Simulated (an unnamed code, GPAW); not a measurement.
# LiCl with GLLB-SC from a Python script

These are simulated results from GPAW 26.7.0, not measurements. The cell began as a measured structure and was relaxed with r2SCAN in plane waves (unnamed code). All runs are without spin polarisation.

It is cubic, Fm-3m (No. 225); a = 5.112 Å in the conventional setting, 16.70 Å³ an atom. Li has 6 Cl at 2.56 Å; Cl has 6 Li at 2.56 Å.

GLLB-SC is a model potential. Its fundamental gap is the Kohn-Sham gap plus a derivative discontinuity, which the script evaluates at the band edges among the listed k points. Its total energy isn't variational and serves nothing here.

Input script:

```python
import json
from ase import Atoms
from gpaw import GPAW, PW, FermiDirac

atoms = Atoms(['Li', 'Cl'],
              cell=[[-0.0, 2.556025, 2.556025], [2.556025, 0.0, 2.556025], [2.556025, 2.556025, 0.0]],
              scaled_positions=[[-0.0, 0.0, 0.0], [0.5, 0.5, 0.5]],
              pbc=True)
calc = GPAW(mode=PW(400), xc='GLLBSC', kpts={'size': (6, 6, 6), 'gamma': True},
            occupations=FermiDirac(0.02), maxiter=100, legacy_gpaw=True, txt='gpaw.txt')
atoms.calc = calc
res = {'energy': atoms.get_potential_energy(force_consistent=True)}
res['electrons'] = calc.get_number_of_electrons()
res['k'] = calc.get_ibz_k_points().tolist()
res['levels'] = [calc.get_eigenvalues(kpt=i).tolist() for i in range(len(res['k']))]
points = [[0.0, 0.0, 0.0], [0.5, 0.0, 0.5], [0.625, 0.25, 0.625], [0.375, 0.375, 0.75], [0.5, 0.5, 0.5], [0.5, 0.25, 0.75], [-0.072917, 0.0, 0.072917]]
bands = calc.fixed_density(kpts=points, symmetry='off', nbands=round(res['electrons']) // 2 + 6, convergence={'bands': -2}, txt='bands.txt')
res['points'] = [bands.get_eigenvalues(kpt=i).tolist() for i in range(len(points))]
homo, lumo = bands.get_homo_lumo()
potential = calc.hamiltonian.xc.response.calculate_discontinuity_potential(homo, lumo)
res['discontinuity'] = bands.hamiltonian.xc.response.calculate_discontinuity(potential)
json.dump(res, open('results.json', 'w'))
print('free energy (eV):', round(res['energy'], 5))
```

Command: `python run.py`.

The log gpaw.txt, trimmed of paths, versions and times, then the last line on the terminal. An iter line gives the energy in eV and the logarithms of the changes of orbitals (plane waves alone) and density (c: converged):

```
___ ___ ___ _ _ _
 |   |   |_  | | | |

 | | | | | . | | | |

 |__ |  _|___|_____|  26.7.0
 |___|_|

Input parameters:
  kpts: {gamma: True,
         size: (6, 6, 6)}
  maxiter: 100
  mode: {ecut: 400.0,
         name: pw}
  occupations: {fixmagmom: False,
                name: fermi-dirac,
                width: 0.02}
  xc: GLLBSC

System changes: positions, numbers, cell, pbc, initial_charges, initial_magmoms

Initialize ...

species:
  Li:
    name:    Lithium
    Z:       3.0
    valence: 1
    core:    2
    charge:  0.0  # [|e|]
    compensation charges:
      type: gauss
      rc: 0.33  # [Å]
      lmax: 2
    cutoffs:
      filter: 1.91  # [Å]
      core: 2.55  # [Å]
    projectors
    | kind |    occ | energy [eV] | rcut [Å] |

    |------|--------|-------------|----------|

    |   2s |  1.000 |      -4.279 |    1.058 |

    |   2p |  0.000 |      -2.495 |    1.058 |

    |    s |        |      22.932 |    1.058 |

    Using partial waves for Li as LCAO basis

  Cl:
    name:    Chlorine
    Z:       17.0
    valence: 7
    core:    10
    charge:  0.0  # [|e|]
    compensation charges:
      type: gauss
      rc: 0.25  # [Å]
      lmax: 2
    cutoffs:
      filter: 1.40  # [Å]
      core: 1.49  # [Å]
    projectors
    | kind |    occ | energy [eV] | rcut [Å] |

    |------|--------|-------------|----------|

    |   3s |  2.000 |     -24.525 |    0.794 |

    |   3p |  5.000 |     -12.463 |    0.794 |

    |    s |        |       2.686 |    0.794 |

    |    p |        |      14.748 |    0.794 |

    |    d |        |       0.000 |    0.794 |

    Using partial waves for Cl as LCAO basis

Reference energy: -12736.390999  # eV

Spin-paired calculation

Convergence criteria:
 Maximum [total energy] change in last 3 cyles: 0.0005 eV / valence electron
 Maximum integral of absolute [dens]ity change: 0.0001 electrons / valence electron
 Maximum integral of absolute [eigenst]ate change: 4e-08 eV^2 / valence electron
 Maximum number of scf [iter]ations: 100
 (Square brackets indicate name in SCF output, whereas a 'c' in
 the SCF output indicates the quantity has converged.)

Symmetries present (total): 48

  ( 1  0  0)  ( 1  0  0)  ( 1  0  0)  ( 1  0  0)  ( 1  0 -1)  ( 1  0 -1)
  ( 1  0 -1)  ( 1 -1  0)  ( 0  1  0)  ( 0  0  1)  ( 1  0  0)  ( 1 -1  0)
  ( 1 -1  0)  ( 1  0 -1)  ( 0  0  1)  ( 0  1  0)  ( 1 -1  0)  ( 1  0  0)

  ( 1  0 -1)  ( 1  0 -1)  ( 1 -1  0)  ( 1 -1  0)  ( 1 -1  0)  ( 1 -1  0)
  ( 0  1 -1)  ( 0  0 -1)  ( 1  0  0)  ( 1  0 -1)  ( 0 -1  1)  ( 0 -1  0)
  ( 0  0 -1)  ( 0  1 -1)  ( 1  0 -1)  ( 1  0  0)  ( 0 -1  0)  ( 0 -1  1)

  ( 0  1  0)  ( 0  1  0)  ( 0  1  0)  ( 0  1  0)  ( 0  1 -1)  ( 0  1 -1)
  ( 1  0  0)  ( 0  1 -1)  ( 0  0  1)  (-1  1  0)  ( 1  0 -1)  ( 0  1  0)
  ( 0  0  1)  (-1  1  0)  ( 1  0  0)  ( 0  1 -1)  ( 0  0 -1)  (-1  1  0)

  ( 0  1 -1)  ( 0  1 -1)  ( 0  0  1)  ( 0  0  1)  ( 0  0  1)  ( 0  0  1)
  ( 0  0 -1)  (-1  1  0)  ( 1  0  0)  ( 0  1  0)  ( 0 -1  1)  (-1  0  1)
  ( 1  0 -1)  ( 0  1  0)  ( 0  1  0)  ( 1  0  0)  (-1  0  1)  ( 0 -1  1)

  ( 0  0 -1)  ( 0  0 -1)  ( 0  0 -1)  ( 0  0 -1)  ( 0 -1  1)  ( 0 -1  1)
  ( 1  0 -1)  ( 0  1 -1)  ( 0 -1  0)  (-1  0  0)  ( 1 -1  0)  ( 0  0  1)
[... 4 lines left out ...]
  ( 1 -1  0)  ( 0  0  1)  ( 0 -1  1)  (-1  0  0)  ( 1 -1  0)  ( 0  0 -1)

  (-1  1  0)  (-1  1  0)  (-1  1  0)  (-1  1  0)  (-1  0  1)  (-1  0  1)
  ( 0  1  0)  ( 0  1 -1)  (-1  0  1)  (-1  0  0)  ( 0  0  1)  ( 0 -1  1)
  ( 0  1 -1)  ( 0  1  0)  (-1  0  0)  (-1  0  1)  ( 0 -1  1)  ( 0  0  1)

  (-1  0  1)  (-1  0  1)  (-1  0  0)  (-1  0  0)  (-1  0  0)  (-1  0  0)
  (-1  1  0)  (-1  0  0)  ( 0  0 -1)  ( 0 -1  0)  (-1  1  0)  (-1  0  1)
  (-1  0  0)  (-1  1  0)  ( 0 -1  0)  ( 0  0 -1)  (-1  0  1)  (-1  1  0)

216 k-points: 6 x 6 x 6 Monkhorst-Pack grid + [1/12,1/12,1/12]
16 k-points in the irreducible part of the Brillouin zone
       k-points in crystal coordinates                weights
   0:     0.00000000    0.00000000    0.00000000          1/216
   1:     0.16666667    0.16666667    0.00000000          6/216
   2:     0.16666667    0.16666667    0.16666667          8/216
   3:     0.33333333    0.16666667    0.16666667         12/216
   4:     0.33333333    0.33333333   -0.33333333         12/216
   5:     0.33333333    0.33333333    0.00000000          6/216
   6:     0.33333333    0.33333333    0.16666667         24/216
   7:     0.33333333    0.33333333    0.33333333          8/216
   8:     0.50000000    0.33333333   -0.33333333         24/216
   9:     0.50000000    0.33333333   -0.16666667         12/216
          ...
  15:     0.50000000    0.50000000    0.50000000          4/216

Wave functions: Plane wave expansion
  Cutoff energy: 400.000 eV
  Number of coefficients (min, max): 596, 620
  Pulay-stress correction: 0.000000 eV/Ang^3 (de/decut=0.000000)
  Using FFTW library
  ScaLapack parameters: grid=1x1, blocksize=None
  Wavefunction extrapolation:
    Improved wavefunction reuse through dual PAW basis

Occupation numbers: Fermi-Dirac:
  width: 0.0200  # eV

Eigensolver
   Davidson(niter=2)

Densities:
  Coarse grid: 18*18*18 grid
  Fine grid: 36*36*36 grid
  Total Charge: 0.000000

Density mixing:
  Method: separate
  Backend: msr1
  Linear mixing parameter: 0.05
  old densities: 10
  Width of damping distribution: 1.1
  Damping of long wavelength oscillations: 20

Hamiltonian:
  XC and Coulomb potentials evaluated on a 36*36*36 grid
  Using the GLLBSC Exchange-Correlation functional
  External potential:
    NoExternalPotential

XC parameters: GLLBSC functional being used consists of
  -----------------------------------------------------------------------
  | Weight | Module     | Description                                   |

  -----------------------------------------------------------------------
  |  1.000 | SCREENING  | GGA_X_PBE_SOL with 2 nearest neighbor stencil |

  |  1.000 | RESPONSE   | eps=0.0500 eV                                 |

  |  1.000 | XC         | GGA_C_PBE_SOL with 2 nearest neighbor stencil |

  -----------------------------------------------------------------------

Total number of cores used: 1

Number of atoms: 2
Number of atomic orbitals: 8
Number of bands in calculation: 8
Number of valence electrons: 8
Bands to converge: occupied

... initialized

Initializing position-dependent things.

Density initialized from atomic densities
Creating initial wave functions:
  8 bands from LCAO basis set
Positions:
   0 Li     0.000000    0.000000    0.000000    ( 0.0000,  0.0000,  0.0000)
   1 Cl     2.556025    2.556025    2.556025    ( 0.0000,  0.0000,  0.0000)

Unit cell:
           periodic     x           y           z      points  spacing
  1. axis:    yes   -0.000000    2.556025    2.556025    18     0.1640
  2. axis:    yes    2.556025    0.000000    2.556025    18     0.1640
  3. axis:    yes    2.556025    2.556025    0.000000    18     0.1640

  Lengths:   3.614765   3.614765   3.614765
  Angles:   60.000000  60.000000  60.000000

Effective grid spacing dv^(1/3) = 0.1789

iter:   1    -7.246148
iter:   2    -7.703701   -1.55  -1.23
iter:   3    -7.581112   -2.68  -1.14
iter:   4    -7.493695   -1.85  -1.32
iter:   5    -7.549451   -2.05  -1.59
iter:   6    -7.609298   -3.01  -1.51
iter:   7    -7.603144   -3.88  -1.43
iter:   8    -7.544296   -2.02  -1.35
iter:   9    -7.552785   -3.65  -2.45
iter:  10    -7.556139   -3.29  -2.37
iter:  11    -7.557619   -3.15  -2.29
iter:  12    -7.558862c  -3.90  -2.50
iter:  13    -7.559040c  -4.81  -3.75
iter:  14    -7.559129c  -5.69  -3.80
iter:  15    -7.559325c  -6.50  -4.03c
iter:  16    -7.559328c  -7.07  -4.07c
iter:  17    -7.559302c  -8.36c -4.80c

Converged after 17 iterations.

Energy contributions relative to reference atoms: (reference = -12736.390999)

Kinetic:        +19.773769
Potential:      -18.694134
External:        +0.000000
XC:              -8.633882
Entropy (-ST):   -0.000000
Local:           -0.005055
SIC:             +0.000000
--------------------------
Free energy:     -7.559302
Extrapolated:    -7.559302

GLLBSC response reference energy: -1.57831 eV (from HOMO)

Showing only first 2 kpts
 Kpt  Band  Eigenvalues  Occupancy
  0     2     -1.57819    2.00000
  0     3     -1.57819    2.00000
  0     4      5.86990    0.00000
  0     5     15.66844    0.00000

  1     2     -1.86177    2.00000
  1     3     -1.86176    2.00000
  1     4      7.03448    0.00000
  1     5     10.35278    0.00000

Fermi level: 0.26903

Gap: 7.448 eV
Transition (v -> c):
  (s=0, k=0, n=3, [0.00, 0.00, 0.00]) -> (s=0, k=0, n=4, [0.00, 0.00, 0.00])
No difference between direct/indirect transitions

free energy (eV): -7.5593
```

The gap in the log is over the mesh alone; results.json adds the listed points. GLLB-SC gives a gap of 10.47 eV (7.448 eV Kohn-Sham over the listed points plus 3.021 eV discontinuity). On the same cell, plane-wave PBE (unnamed code, 8×8×8 k points and the special points) gives a gap of 6.38 eV and r2SCAN a gap of 7.29 eV; on shared hosts these took about 1 and 2.6 core-seconds on the 2-atom cell. Semilocal gaps usually lie below measured ones.
